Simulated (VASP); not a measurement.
CeN:

```
Ce N
1.0
     0.00000    2.50550    2.50550
     2.50550    0.00000    2.50550
     2.50550    2.50550    0.00000
Ce N
1 1
Direct
  0.00000 0.00000 0.00000
  0.50000 0.50000 0.50000
```

```yaml
Program: VASP 6.6.1
Task: single point
Functional: PBE
Potentials_or_basis: VASP PAW PBE potentials, release 64 (Ce, N)
Cutoff: 520 eV
k_mesh: 9 × 9 × 9
Occupations: fermi-dirac, width 0.05 eV
Spin: collinear spin, ferromagnetic start
Starting_moments: "[1.0, 0.0] μB"
```

On this cell: pressure 3.7 GPa; largest force zero by symmetry; net moment 0.09 μB per cell; site moments Ce +0.08; N -0.01 μB; band gap on the k mesh none (metal or under the smearing width).

The same run follows on a disturbed copy (atoms moved at random, drawn with an rms of 0.05 Å):

```
CELL_PARAMETERS angstrom
0.00000 2.50550 2.50550
2.50550 0.00000 2.50550
2.50550 2.50550 0.00000
ATOMIC_POSITIONS crystal
Ce 0.01161 0.00090 0.00351
N 0.50591 0.48495 0.50772
```

**Question.** What does the disturbed cell give?

**Answer.** The energy (extrapolated to zero smearing) moves by +4.3 meV/atom; pressure 3.8 GPa; largest force 0.272 eV/Å; net moment 0.06 μB per cell; site moments Ce +0.06; N -0.00 μB; band gap on the k mesh none (metal or under the smearing width).

Forces on the atoms (eV/Å):
```
Ce  -0.129 -0.016 -0.239
N    0.129  0.016  0.239
```

Stress tensor (GPa, compression positive):
```
 3.80  0.00 -0.03
 0.00  3.74  0.00
-0.03  0.00  3.95
```

Caveats: the magnetic or orbital state may not be the lowest; spin-orbit coupling is left out, which moves the levels of the heavy elements; without U or exact exchange the f levels are misplaced, which can shift volumes.

Of two timed runs behind this (PBE single point; inputs of 2 atoms), the shorter needed 57 s of wall time and the longer 6.8 min, on one MPI rank of AMD EPYC 9R45 (Zen 5). Launch command: `mpirun -np 1 vasp_std > vasp.out`. The hosts were shared with other jobs.
